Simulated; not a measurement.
Runs of the program on ZnF2. The structure is tetragonal, space group P4_2/mnm (No. 136). Conventional cell: a = 4.705 Å, b = 4.705 Å, c = 3.134 Å, α = 90.00°, β = 90.00°, γ = 90.00°. Zn (site symmetry mmm) has 6 F at 2.01 to 2.05 Å as nearest neighbours. F (site symmetry m2m) is surrounded by 3 Zn at 2.01 to 2.05 Å.

| task | level | cell | k mesh | points for each segment of the path | gap on the mesh (eV) | pressure (GPa) | relaxed volume (Å³/atom) | largest force (eV/Å) |
| --- | --- | --- | --- | --- | --- | --- | --- | --- |
| relaxation of cell and atoms | PBE | relaxed | 6 × 6 × 9 | - | 3.53 | 0.0 | (d) | - |
| band structure | PBEsol | as given | 6 × 6 × 9 | 14 | 3.41 | (c) | - | 0.07 |
| band structure | HSE06 | as given | 4 × 4 × 6 | 4 | 6.14 | - | - | (b) |
| relaxation of cell and atoms | PBEsol | relaxed | 6 × 6 × 9 | - | 3.45 | 0.0 | 11.60 | - |
| band structure | LDA | as given | 6 × 6 × 9 | 14 | 3.34 | -5.7 | - | (a) |

Alike in all rows: potentials or basis built-in PAW; no spin polarisation; cutoff (eV) 420; smearing fermi-dirac 0.05 eV.

**Question.** Fill in the values left out.

**Answer.** (a) 0.11; (b) 0.06; (c) 0.2; (d) 12.19.

Caveats: the PAW data sets come from PBE, with cores solved anew for the run's functional, which leaves a small shift of forces and pressure (some runs); odd divisions of the mesh miss points on the zone boundary, where band edges often lie, so the gap on the mesh can be too wide (some runs); the plane-wave basis is chosen anew once the cell has moved, so the energies of steps on either side of that aren't comparable (some runs).

A k mesh can miss the band edges.

Not every run made on this cell is shown here.

Wall time of the runs with 6 atoms in the input: LDA band structure, 11 s on 2 threads; PBEsol band structure, 12 s on 2 threads; PBEsol cell relaxation, 22 s on 2 threads; PBE cell relaxation, 31 s on 2 threads; HSE06 band structure, 55 s on one NVIDIA H100 GPU, with 2 threads. They ran on 2 threads of various AMD EPYC, Arm Neoverse and Intel Xeon processors, plus one NVIDIA H100 GPU for one of the runs. This isn't a like-for-like benchmark. The hosts were shared, and the program was a development build.
